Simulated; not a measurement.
SiO2, 9 atoms in the cell. Symmetry: R32, No. 155, trigonal system. The conventional cell has a = 7.951 Å, b = 7.951 Å, c = 7.850 Å, α = 90.00°, β = 90.00°, γ = 120.00°. Around Si (site symmetry 2) lie 4 O at 1.61 to 1.62 Å. O (site symmetry 2) is surrounded by 2 Si at 1.61 Å. Around O (site symmetry 2) lie 2 Si at 1.62 Å. The cell comes from a database or a generator and needn't be the stable form of this composition.

| Item | Value |
| --- | --- |
| Program | unnamed code |
| Task | band structure |
| Functional | r2SCAN |
| Potentials or basis | built-in PAW |
| Cutoff | 500 eV (not typed: the program's choice for these potentials) |
| k mesh | 5 × 5 × 5 |
| Occupations | fermi-dirac, width 0.05 eV |
| Spin | no spin polarisation |
| Path | [["G", "P", "Z", "Q", "G", "F", "P1", "Q1", "L", "Z"]] |
| Points for each segment of the path | 10 |

Potentials or basis: built-in PAW.

The run is started by

```sh
$ dft run input.yaml --threads 4 --pin off --max-ram 11264MiB --backend cpu --events-out ev --progress --plain --runs-dir out
```

Hardware: 4 threads of Arm Neoverse V1 (shared host).

Estimate the wall time of this run.

Wall time 27 s on 4 threads of Arm Neoverse V1, with other jobs on the host, peak memory 0.9 GiB. Counts: scf iterations 7, plane waves 3651, k points 19, bands 46.
